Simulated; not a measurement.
**TlI (010): surface energy and levels**

This session takes TlI and sets out to cut the (010) surface, relax it and get its surface energy and levels.

Program: an electronic-structure code. Level of theory: DFT PBEsol, scalar-relativistic, plane waves, PAW. These are calculated values, not measurements.

2 further runs of the same task are left out: 2 set aside as unsound or not needed.

## (1) The starting structure

The structure is orthorhombic, space group Cmcm (No. 63). The conventional cell has a = 4.577 Å, b = 12.692 Å, c = 5.097 Å, α = 90.00°, β = 90.00°, γ = 90.00°. Tl (site symmetry m2m) has 7 I at 3.29 to 3.82 Å and 2 Tl at 3.69 Å as nearest neighbours. Around I (site symmetry m2m) lie 5 Tl at 3.29 to 3.45 Å.

Structure file:

```cif
data_structure
_symmetry_space_group_name_H-M 'P 1'
_symmetry_Int_Tables_number 1
_cell_length_a 6.7460
_cell_length_b 6.7460
_cell_length_c 5.0972
_cell_angle_alpha 90.000
_cell_angle_beta 90.000
_cell_angle_gamma 140.336
_cell_volume 148.06
loop_
_atom_site_label
_atom_site_type_symbol
_atom_site_fract_x
_atom_site_fract_y
_atom_site_fract_z
_atom_site_occupancy
Tl1 Tl 0.60499 0.39501 0.25000 1
Tl2 Tl 0.39501 0.60499 0.75000 1
I1 I 0.86402 0.13598 0.25000 1
I2 I 0.13598 0.86402 0.75000 1
```

This cell was relaxed beforehand with the same method: volume 37.02 Å³/atom, gap on the mesh 2.00 eV.

## (2) The bulk's band edges

File input.yaml:

```yaml
crystal:
  lattice:
    - [2.2886787154, -6.3459144529, 0.0]
    - [2.2886787154, 6.3459144529, 0.0]
    - [0.0, 0.0, 5.0972084388]
  atoms:
    - { symbol: Tl, position: [0.6049933791, 0.3950066209, 0.25] }
    - { symbol: Tl, position: [0.3950066209, 0.6049933791, 0.75] }
    - { symbol: I, position: [0.8640237598, 0.1359762402, 0.25] }
    - { symbol: I, position: [0.1359762402, 0.8640237598, 0.75] }
basis:
  ecutwfc: 420
kpoints:
  mp_grid: { grid: [6, 6, 6] }
  band_path: { path: [VBM, CBM], npoints: 2 }
hamiltonian:
  xc: pbesol
scf:
  occupations: { method: gaussian, width: 0.02 }
output:
  forces: true
  stress: true
  eigenvalues: true
  write_density: true
  write_potential: true
  elf: true
  volumetric_format: npy
```

Run with:

```console
$ dft run input.yaml --threads 2 --pin off --max-ram 5632MiB --backend cpu --events-out ev --progress --plain --runs-dir out
```

Log (excerpt; [...] marks lines left out):

```text
Warning: RAYON_NUM_THREADS=2 ignored (pool sized by the plan → 2); use --threads N
[...]
Pseudopotentials: kind: paw
Pseudopotential: Tl, paw, valence charge 13, recommended cutoff 420 eV (normal), Tl.paw
Pseudopotential: I, paw, valence charge 17, recommended cutoff 420 eV (normal), I.paw
Functional definition: PBEsol
[...]
Crystal: 4 atoms, lattice volume = 148.061 Å³
Basis set: ecut = 420 eV, 2899 PW (Γ), exchange–correlation on 96×96×72 points (8 copies of the dense FFT grid, shifted against one another)
Bands: 36, of which v1, the nominal top of the filled ones, is band 30 counted from 1 (29 counted from 0)
Symmetry: 8 space group operations
Space group: Cmcm (ITA 63), of the structure as read, at distance tolerance 5.3e-5 Å
k-points: 52 of 216
[...]
SCF iter   1: F=—  HF=-37458.282642 eV  |F-HF|=—  |Δ(HF+E_count)|=         —  Δρ=2.39e-3  dr2=1.50e-2  ethr=1.77e-3  ⟨swp⟩=8.9  Hψ=8476  notcnv=0
[...]
SCF iter   7: F=-37458.274941 eV  HF=-37458.274941 eV  |F-HF|=6.56e-9  |Δ(HF+E_count)|=   1.18e-7  Δρ=1.79e-6  dr2=9.01e-9  ethr=1.67e-10  ⟨swp⟩=13.9  Hψ=13839  notcnv=0
[...]
NSCF: frozen V_eff on 52 k-points
NSCF: frozen V_eff on 52 k-points
NSCF: frozen V_eff on 52 k-points
NSCF: frozen V_eff on 52 k-points
NSCF: frozen V_eff on 52 k-points
NSCF: frozen V_eff on 1 k-points
NSCF: frozen V_eff on 8 k-points
NSCF: frozen V_eff on 21 k-points
NSCF: frozen V_eff on 10 k-points
NSCF: frozen V_eff on 12 k-points
NSCF: frozen V_eff on 13 k-points
NSCF: frozen V_eff on 8 k-points
NSCF: frozen V_eff on 13 k-points
NSCF: frozen V_eff on 11 k-points
NSCF: frozen V_eff on 2 k-points
NSCF: frozen V_eff on 3 k-points
SCF converged after 7 iterations
Free energy (F): -37458.274941 eV
[...]
E sigma→0 (E₀):  -37458.274941 eV
Fermi energy:    7.045496 eV
[...]
--- Forces (eV/Å), atoms counted from 1 ---
  atom   1  Tl     0.00000000    -0.00041074     0.00000000
  atom   2  Tl     0.00000000     0.00041074     0.00000000
  atom   3  I      0.00000000     0.00127380     0.00000000
  atom   4  I      0.00000000    -0.00127380     0.00000000
[...]
--- Stress (GPa, compression-positive) ---
       -0.000840       0.000000       0.000000
        0.000000      -0.006581       0.000000
        0.000000       0.000000      -0.011652
  P = ⅓ Tr σ = -0.0064 GPa (-0.064 kbar)
--- Band table (eV; the first three rows and the last of 52) ---
[...]
```

It took 24 s on 2 threads of Arm Neoverse V2, shared host; peak memory 0.54 GiB.

This run fixes the bulk's energy and where its band edges lie against its mean electrostatic potential. Its energy with the smearing taken to zero: -9364.5687 eV/atom.

## (3) Cutting the (010) slab

Miller indices refer to the conventional cell of the relaxed bulk, Cmcm (No. 63): a = 4.577 Å, b = 12.692 Å, c = 5.097 Å, α = 90.00°, β = 90.00°, γ = 90.00°.

The slab is a (010) slab, 9.8 Å thick as cut, with 15 Å of vacuum; its outer planes are I (top) and I (bottom).

The slab as cut. Layers, bottom to top:

```tsv
plane	atoms per cell	height over the lowest (Å)
1	I	0.00
2	Tl	0.39
3	Tl	3.06
4	I	3.45
5	I	6.35
6	Tl	6.74
7	Tl	9.40
8	I	9.80
```

## (4) Single point on the unrelaxed (010) slab

The cell repeats along c, and a dipole correction in the vacuum removes the field between the copies.

File input.yaml:

```yaml
crystal:
  lattice:
    - [4.5773574308, 0.0, 0.0]
    - [0.0, 5.0972084388, 0.0]
    - [0.0, 0.0, 24.7974888043]
  atoms:
    - { symbol: I, position: [0.5, 0.75, 0.3024499803] }
    - { symbol: Tl, position: [0.0, 0.25, 0.318307601] }
    - { symbol: Tl, position: [0.0, 0.75, 0.4257828388] }
    - { symbol: I, position: [0.5, 0.25, 0.4416404596] }
    - { symbol: I, position: [0.0, 0.75, 0.5583595404] }
    - { symbol: Tl, position: [0.5, 0.25, 0.5742171612] }
    - { symbol: Tl, position: [0.5, 0.75, 0.681692399] }
    - { symbol: I, position: [0.0, 0.25, 0.6975500197] }
basis:
  ecutwfc: 420
kpoints:
  mp_grid: { grid: [6, 5, 1] }
hamiltonian:
  xc: pbesol
scf:
  occupations: { method: gaussian, width: 0.05 }
output:
  forces: true
  eigenvalues: true
efield:
  axis: 3
  dipole_correction: true
  ramp_width: 0.04
```

Run with:

```console
$ dft run input.yaml --threads 2 --pin off --max-ram 5632MiB --backend cpu --events-out ev --progress --plain --runs-dir out
```

Log:

```text
Warning: RAYON_NUM_THREADS=2 ignored (pool sized by the plan → 2); use --threads N
Engine: dft, aarch64-unknown-linux-gnu
[... 4 set-up lines as earlier in the session ...]
  exchange = pbesol_x
  correlation = pbesol_c
Crystal: 8 atoms, lattice volume = 578.569 Å³
Basis set: ecut = 420 eV, 11357 PW (Γ), exchange–correlation on 64×72×360 points (8 copies of the dense FFT grid, shifted against one another)
Bands: 72, of which v1, the nominal top of the filled ones, is band 60 counted from 1 (59 counted from 0)
Symmetry: 4 space group operations
k-points: 12 of 30
Non-local potential: I, projectors of the file, l = 0: 2, l = 1: 2, l = 2: 2, l = 3: 2
Non-local potential: Tl, projectors of the file, l = 0: 2, l = 1: 2, l = 2: 2, l = 3: 1
PAW form: soft (Blöchl's): semilocal exchange-correlation on the pseudo side does not see the compensation charge
PAW frozen core: I, regenerated for the run's functional, and the local potential with it (the file was generated under x = pbe(κ = 0.804, μ = 0.2195149727645171), c = pbe(β = 0.06672455060314922))
PAW frozen core: Tl, regenerated for the run's functional, and the local potential with it (the file was generated under x = pbe(κ = 0.804, μ = 0.2195149727645171), c = pbe(β = 0.06672455060314922))
PAW one-centre angular grid: I, 590 points (default); XC on 64 Gauss nodes
PAW one-centre angular grid: Tl, 590 points (default); XC on 64 Gauss nodes
Initial density: superposition of atomic densities (neutral atoms: chi_scale 0, normalization atom), corrected by the library's trained network
Initial wavefunctions: pseudopotential atomic-orbital guess
Functional: x = pbesol(κ = 0.804, μ = 0.12345679012345678), c = pbesol(β = 0.046)
SCF iter   1: F=—  HF=-74916.093847 eV  |F-HF|=—  |Δ(HF+E_count)|=         —  Δρ=1.69e-3  dr2=3.90e-2  ethr=1.77e-3  p=0.000 e·Å  D=9.57e-14 V/Å  ΔV_dip=-0.00 eV  dr2_dipole=2.68e-8  V_vac-E_F(+/−)=4.73/4.73 eV  ⟨swp⟩=9.2  Hψ=3856  notcnv=0  defer=10
efield: sawtooth ramp at fractional position 0.9800 (placed from the atoms, in the widest stretch of the axis that holds none; the zero of the levels goes with the place), width 0.0400; the density the first Hamiltonian is built on has a dipole p = 0.000 e·Å; the dipole correction subtracts the counter field D = 9.57e-14 V/Å, which shifts the + side's vacuum level by -0.00 eV against the − side's; the planar-averaged density in the ramp window peaks in size at 9.2e-6 e/Å³
preconditioner: auto → Resta (q_TF=auto, 2.099 Å⁻¹)  ε∞=2.5  [insulator: Δε(μ)=1.771 eV  Ē_g=11.313 eV  σ=0.050 eV  W_gap=1.00  n_scr=96 (ndim 8)  ℏωp=13.8 eV  f_vac=0.473  D(μ)=0.00/eV (n_scr^D=0)  ε∞_Penn≈2.5  vacuum switching on, ρ_ref=9.3e-3 e/Å³]
SCF iter   2: F=—  HF=-74916.078456 eV  |F-HF|=—  |Δ(HF+E_count)|=   1.54e-2  Δρ=8.41e-4  dr2=4.60e-3  ethr=3.25e-5  p=-0.000 e·Å  D=-2.81e-5 V/Å  ΔV_dip=0.00 eV  dr2_dipole=8.69e-8  V_vac-E_F(+/−)=4.65/4.65 eV  ⟨swp⟩=2.1  Hψ=1531  notcnv=0  defer=48
SCF iter   3: F=—  HF=-74916.078111 eV  |F-HF|=—  |Δ(HF+E_count)|=   3.44e-4  Δρ=2.79e-4  dr2=8.95e-4  ethr=3.83e-6  p=0.000 e·Å  D=4.81e-5 V/Å  ΔV_dip=-0.00 eV  dr2_dipole=2.31e-7  V_vac-E_F(+/−)=4.65/4.65 eV  ⟨swp⟩=2.0  Hψ=1276  notcnv=0  defer=48
SCF iter   4: F=—  HF=-74916.078111 eV  |F-HF|=—  |Δ(HF+E_count)|=   6.18e-8  Δρ=1.16e-4  dr2=9.20e-5  ethr=7.46e-7  p=-0.000 e·Å  D=-3.40e-5 V/Å  ΔV_dip=0.00 eV  dr2_dipole=1.12e-7  V_vac-E_F(+/−)=4.62/4.62 eV  ⟨swp⟩=3.0  Hψ=1516  notcnv=0  defer=48
SCF iter   5: F=—  HF=-74916.078223 eV  |F-HF|=—  |Δ(HF+E_count)|=   1.12e-4  Δρ=2.74e-5  dr2=8.79e-6  ethr=7.67e-8  p=0.000 e·Å  D=6.55e-5 V/Å  ΔV_dip=-0.00 eV  dr2_dipole=4.14e-7  V_vac-E_F(+/−)=4.62/4.62 eV  ⟨swp⟩=3.0  Hψ=1516  notcnv=0  defer=48
SCF iter   6: F=—  HF=-74916.078224 eV  |F-HF|=—  |Δ(HF+E_count)|=   9.19e-7  Δρ=8.80e-6  dr2=8.33e-7  ethr=7.33e-9  p=-0.000 e·Å  D=-4.95e-5 V/Å  ΔV_dip=0.00 eV  dr2_dipole=2.39e-7  V_vac-E_F(+/−)=4.62/4.62 eV  ⟨swp⟩=2.0  Hψ=1112  notcnv=0  defer=48
SCF iter   7: F=—  HF=-74916.078225 eV  |F-HF|=—  |Δ(HF+E_count)|=   6.80e-7  Δρ=4.65e-6  dr2=6.40e-7  ethr=8.33e-11  p=0.000 e·Å  D=6.27e-5 V/Å  ΔV_dip=-0.00 eV  dr2_dipole=3.76e-7  V_vac-E_F(+/−)=4.62/4.62 eV  ⟨swp⟩=13.2  Hψ=4384  notcnv=0
SCF iter   8: F=-74916.078225 eV  HF=-74916.078225 eV  |F-HF|=1.49e-8  |Δ(HF+E_count)|=   2.96e-8  Δρ=1.61e-6  dr2=1.85e-8  ethr=8.33e-11  p=0.000 e·Å  D=9.16e-7 V/Å  ΔV_dip=-0.00 eV  dr2_dipole=3.89e-11  V_vac-E_F(+/−)=4.62/4.62 eV  ⟨swp⟩=5.5  Hψ=3283  notcnv=0
SCF 1 converged in 8 iterations: F = -74916.078225 eV  dr2 = 1.85e-8
SCF converged after 8 iterations
Free energy (F): -74916.078225 eV
Harris-Foulkes:  -74916.078225 eV  (|F-HF|=1.49e-8)
Internal energy: -74916.078225 eV  (E = F + TS)
E sigma→0 (E₀):  -74916.078225 eV
Fermi energy:    1.366186 eV
Dipole field:    D = -0.000004 V/Å  (p = -0.000013 e·Å, saw-weighted, corrected)
Work function:   Φ+ = 4.6176 eV   Φ− = 4.6175 eV
Levels:          The Fermi level and band energies are counted from a zero that moves with the ramp; work functions are not
--- Per-component energies (eV) ---
  E_band       = -2271.031742
  E_kinetic    = 2081.866347
  E_local      = -69908.231410  (includes V_loc(G=0)·N_el)
  E_nonlocal   = 923.679509
  E_hartree    = 34230.771884
  E_xc         = -1423.365828
  E_vxc        = -1080.533119  (∫ρ·V_xc dr)
  E_paw        = -59007.902778  (= ΣΔE_a)
  E_vpaw       = -2749.353518  (= ΣTr[D̂ρ^β])
  E_aug_tail   = 0.000222  (compensation charges beyond the density's cutoff)
  E_efield     = 0.000000  (sawtooth field / dipole correction)
  E_vefield    = 0.000000  (∫n·V_field dr)
  E_ewald      = 18185.302201
  E_core_change = 1.801628  (= ΣΔE_core)
  E_smearing   = -0.000000  (= −TS)
  E_closure    = -0.000000  (closes the sum)
  Σ components = -74916.078225   (vs F -74916.078225, Δ=0.00e0)
--- Forces (eV/Å), atoms counted from 1 ---
  atom   1  I      0.00000000    -0.00000000    -0.00319124
  atom   2  Tl     0.00000000     0.00000000     0.07134800
  atom   3  Tl     0.00000000    -0.00000000    -0.04582138
  atom   4  I      0.00000000    -0.00000000    -0.06714265
  atom   5  I      0.00000000     0.00000000     0.06714952
  atom   6  Tl     0.00000000     0.00000000     0.04582302
  atom   7  Tl     0.00000000    -0.00000000    -0.07134563
  atom   8  I      0.00000000     0.00000000     0.00319581
  max |Σ_I F_I| component: 1.55e-5 eV/Å
--- Band table (eV; the first three rows and the last of 12) ---
  k-point 0: bands = ["-43.5351", "-43.5349", "-43.5337", "-43.5337", "-43.5311", "-43.5310", "-43.5308", "-43.5308", "-43.5301", "-43.5299", "-43.1886", "-43.1886", "-43.1876", "-43.1876", "-43.1549", "-43.1549", "-43.1474", "-43.1474", "-43.1392", "-43.1392", "-11.5596", "-11.3492", "-11.0264", "-11.0230", "-9.9501", "-9.9478", "-9.8854", "-9.8853", "-9.8853", "-9.8834", "-9.8389", "-9.8387", "-9.8315", "-9.8213", "-9.7195", "-9.7173", "-9.7101", "-9.7056", "-9.7010", "-9.6882", "-9.6752", "-9.6735", "-9.6582", "-9.5403", "-4.7886", "-4.3744", "-3.5667", "-3.4658", "-1.9457", "-1.9400", "-1.5349", "-1.3388", "-1.1174", "-0.9533", "-0.8813", "-0.7807", "-0.6024", "-0.4773", "-0.2195", "-0.2103", "3.2946", "3.9317", "4.7335", "4.7441", "4.7450", "5.0625", "5.5309", "5.7272", "5.7406", "5.8811", "6.2009", "6.2134"]
  k-point 1: bands = ["-43.5350", "-43.5350", "-43.5337", "-43.5337", "-43.5311", "-43.5310", "-43.5308", "-43.5308", "-43.5301", "-43.5299", "-43.1886", "-43.1886", "-43.1876", "-43.1876", "-43.1549", "-43.1549", "-43.1474", "-43.1474", "-43.1392", "-43.1391", "-11.4914", "-11.3135", "-10.9809", "-10.9745", "-9.9451", "-9.9447", "-9.8930", "-9.8894", "-9.8866", "-9.8863", "-9.8466", "-9.8463", "-9.8396", "-9.8310", "-9.7226", "-9.7143", "-9.7117", "-9.7100", "-9.7087", "-9.6856", "-9.6841", "-9.6744", "-9.6713", "-9.5764", "-4.9602", "-4.5638", "-4.1941", "-4.1053", "-1.9764", "-1.3078", "-1.1682", "-0.8705", "-0.8097", "-0.5990", "-0.4879", "-0.4868", "-0.4531", "-0.4061", "-0.2924", "-0.1913", "3.0410", "3.2753", "3.7481", "4.3670", "4.9778", "5.1915", "5.2751", "5.4249", "5.4313", "5.5733", "5.7026", "5.8400"]
  k-point 2: bands = ["-43.5350", "-43.5350", "-43.5337", "-43.5337", "-43.5311", "-43.5310", "-43.5308", "-43.5308", "-43.5300", "-43.5300", "-43.1886", "-43.1885", "-43.1876", "-43.1876", "-43.1549", "-43.1549", "-43.1474", "-43.1474", "-43.1392", "-43.1391", "-11.3500", "-11.2766", "-10.8955", "-10.8905", "-9.9396", "-9.9371", "-9.9182", "-9.9143", "-9.8886", "-9.8884", "-9.8584", "-9.8581", "-9.8448", "-9.8420", "-9.7207", "-9.7197", "-9.7177", "-9.7085", "-9.7076", "-9.7035", "-9.6938", "-9.6782", "-9.6747", "-9.6581", "-5.1465", "-4.9256", "-4.8261", "-4.7312", "-1.6298", "-1.0719", "-0.7827", "-0.7326", "-0.5836", "-0.3663", "-0.3083", "-0.2984", "0.0617", "0.2193", "0.3824", "0.4576", "2.2747", "2.7885", "3.1512", "3.5795", "4.3093", "4.3958", "4.5741", "4.6338", "4.6959", "4.7096", "5.4676", "5.5268"]
  k-point 11: bands = ["-43.5350", "-43.5350", "-43.5335", "-43.5335", "-43.5311", "-43.5311", "-43.5307", "-43.5307", "-43.5300", "-43.5300", "-43.1886", "-43.1886", "-43.1875", "-43.1874", "-43.1549", "-43.1549", "-43.1474", "-43.1474", "-43.1391", "-43.1391", "-11.3006", "-11.3006", "-10.9414", "-10.9414", "-9.9270", "-9.9270", "-9.9172", "-9.9172", "-9.8891", "-9.8890", "-9.8293", "-9.8293", "-9.7194", "-9.7194", "-9.7033", "-9.7033", "-9.6856", "-9.6856", "-9.6610", "-9.6610", "-9.6030", "-9.6030", "-9.5173", "-9.5173", "-4.5870", "-4.5870", "-3.8647", "-3.8647", "-2.4630", "-2.4630", "-2.0936", "-2.0936", "-1.8936", "-1.8935", "-1.4756", "-1.4756", "-0.6240", "-0.6240", "-0.3190", "-0.3190", "3.3299", "3.3299", "4.3563", "4.3563", "5.2797", "5.2797", "5.5575", "5.5575", "6.4590", "6.4590", "6.7087", "6.7087"]
```

Wall time 31 s (2 threads of Arm Neoverse V2, shared host); peak memory 1 GiB.

This gives gap on the mesh 1.82 eV; ionisation potential 5.53 eV; electron affinity 3.71 eV.

## (5) Changed: ecutwfc 550 eV, chi_scale 0.3, preconditioner local_kerker

Edit input.yaml of step 4 so:

```diff
@@ -15,3 +15,3 @@
 basis:
-  ecutwfc: 420
+  ecutwfc: "550 eV"
 kpoints:
@@ -22,2 +22,4 @@
   occupations: { method: gaussian, width: 0.05 }
+  initial_density: { chi_scale: 0.3 }
+  mixing: { preconditioner: local_kerker }
 output:
```

Run with:

```console
$ dft run input.yaml --threads 2 --pin off --max-ram 5632MiB --backend cpu --events-out ev --progress --plain --runs-dir out
```

Log (excerpt; [...] marks lines left out):

```text
Warning: RAYON_NUM_THREADS=2 ignored (pool sized by the plan → 2); use --threads N
[...]
[... 4 set-up lines as earlier in the session ...]
[...]
Crystal: 8 atoms, lattice volume = 578.569 Å³
Basis set: ecut = 550 eV, 16909 PW (Γ), exchange–correlation on 72×80×384 points (8 copies of the dense FFT grid, shifted against one another)
Bands: 72, of which v1, the nominal top of the filled ones, is band 60 counted from 1 (59 counted from 0)
[... 1 set-up line as earlier in the session ...]
k-points: 12 of 30
[...]
an eigenvalue changed by more than its tolerance at an iteration that met the thresholds in force, so the SCF went on 1 time: the last check found none over its tolerance
Free energy (F): -74916.086845 eV
[...]
E sigma→0 (E₀):  -74916.086845 eV
Fermi energy:    1.366185 eV
Dipole field:    D = -0.000002 V/Å  (p = -0.000007 e·Å, saw-weighted, corrected)
Work function:   Φ+ = 4.6176 eV   Φ− = 4.6175 eV
Levels:          The Fermi level and band energies are counted from a zero that moves with the ramp; work functions are not
[...]
--- Forces (eV/Å), atoms counted from 1 ---
  atom   1  I      0.00000000    -0.00000000    -0.00303179
  atom   2  Tl     0.00000000     0.00000000     0.07145410
  atom   3  Tl     0.00000000    -0.00000000    -0.04592467
  atom   4  I      0.00000000    -0.00000000    -0.06713555
  atom   5  I      0.00000000     0.00000000     0.06713112
  atom   6  Tl     0.00000000     0.00000000     0.04593924
  atom   7  Tl     0.00000000    -0.00000000    -0.07144514
  atom   8  I      0.00000000     0.00000000     0.00303345
[...]
--- Band table (eV; the first three rows and the last of 12) ---
[...]
```

Wall time 59 s (2 threads of Arm Neoverse V2, shared host); peak memory 1.3 GiB.

```tsv
run	ending	energy change	gap (eV)	force (eV/Å)	cycles	time
step 4	converged	0	1.82	0.07	8	31 s
variant	converged	-1.1 meV/atom	1.82	0.07	14	59 s
```

Changing the cutoff, start and mixing moves the energy by -1.1 meV/atom. More plane waves (550 against 420 eV) lower the energy, so the reference carries about that much basis error. Cost: 14 SCF cycles against 8, 59 s against 31 s.

[end of part 1 of 2]
